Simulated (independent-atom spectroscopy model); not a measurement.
Electron backscattering and penetration of MgSnB₂O₆

Material: MgSnB₂O₆, density 4.532 g/cm³ (from a cell in the Crystallography Open Database). Monte Carlo simulation with 6000 electron tracks, free-atom Dirac elastic cross sections and the Joy-Luo stopping power; no straggling, secondaries or channelling.

Beam tilt 70° from the normal.

```tsv
beam (keV)	backscatter coefficient	mean exit energy / beam energy	depth holding 99 % of tracks (nm)	median deposition depth (nm)	radius holding 90 % of exits (nm)
3	0.49	0.74	75	16	53
15	0.54	0.79	1100	260	700
30	0.55	0.80	3400	860	2200
```

Run: 0.88 s of CPU time on 1 thread of Intel(R) Xeon(R) Processor @ 2.60GHz (shared host), peak memory 0.87 GiB.
